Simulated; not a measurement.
The cell is GaAgSeS (Cc) from a database of computed structures; cell and atoms were relaxed with r2SCAN. Space group Cc (No. 9), monoclinic; a = 8.309 Å, b = 8.326 Å, c = 6.714 Å, β = 127.3° in the conventional setting, 23.10 Å³ an atom. Ga is surrounded by 2 S at 2.30 Å and 2 Se at 2.41 Å; Ag is surrounded by 2 S at 2.53–2.55 Å and 2 Se at 2.66–2.69 Å; Se is surrounded by 2 Ga at 2.41 Å and 2 Ag at 2.66–2.69 Å; S is surrounded by 2 Ga at 2.30 Å and 2 Ag at 2.53–2.55 Å.

3 runs of the program on this cell differ in the functional (and in the settings that go with it). Levels are in eV from each run's valence top; v1 is the last filled band, c1 the first empty one.

Run A, mean stress +0.5 GPa (compression positive):
```
point     v4     v3     v2     v1    c1    c2
    Γ  -1.88  -0.31  -0.30   0.00  2.43  4.19
    A  -1.47  -1.47  -0.90  -0.90  4.55  4.55
   I₂  -1.02  -1.02  -0.63  -0.63  4.01  4.01
```

Run B, mean stress +0.6 GPa (compression positive):
```
point     v4     v3     v2     v1    c1    c2
    Γ  -1.84  -0.31  -0.30   0.00  1.80  3.51
    A  -1.43  -1.43  -0.88  -0.88  3.86  3.86
   I₂  -1.00  -1.00  -0.61  -0.61  3.33  3.33
```

Run C, mean stress +2.0 GPa (compression positive):
```
point     v4     v3     v2     v1    c1    c2
    Γ  -1.64  -0.30  -0.30   0.00  0.72  2.61
    A  -1.28  -1.28  -0.80  -0.80  2.81  2.81
   I₂  -0.90  -0.90  -0.57  -0.57  2.25  2.25
```

Problem. Match the runs to PBE, HSE06, PBE0.

Solution. A is PBE0, B is HSE06, C is PBE. In order of the gap: PBE 0.72, HSE06 1.80, PBE0 2.43 eV.

The values are computed, spin-unpolarised, and not measurements.

The runs are scalar-relativistic, without spin-orbit coupling.

The program warns that its thresholds are loose for a hybrid's stress.

The meshes of the hybrids are coarse, so their gaps aren't converged to the digits shown.

Wall times with 8 atoms in the input: PBE band structure, 34 s; PBE relaxation, 43 s; r2SCAN relaxation, 62 s; PBE0 single point, 5.2 min; HSE06 single point, 5.5 min. They ran on 4 threads of Arm Neoverse V1. Launch command: `dft run input.yaml --threads 4 --pin off --max-ram 5529MiB --backend cpu --events-out ev --progress --plain --runs-dir out`. Each time covers all that its run computed. The hosts were shared, so the times are rough. The program was a development build.
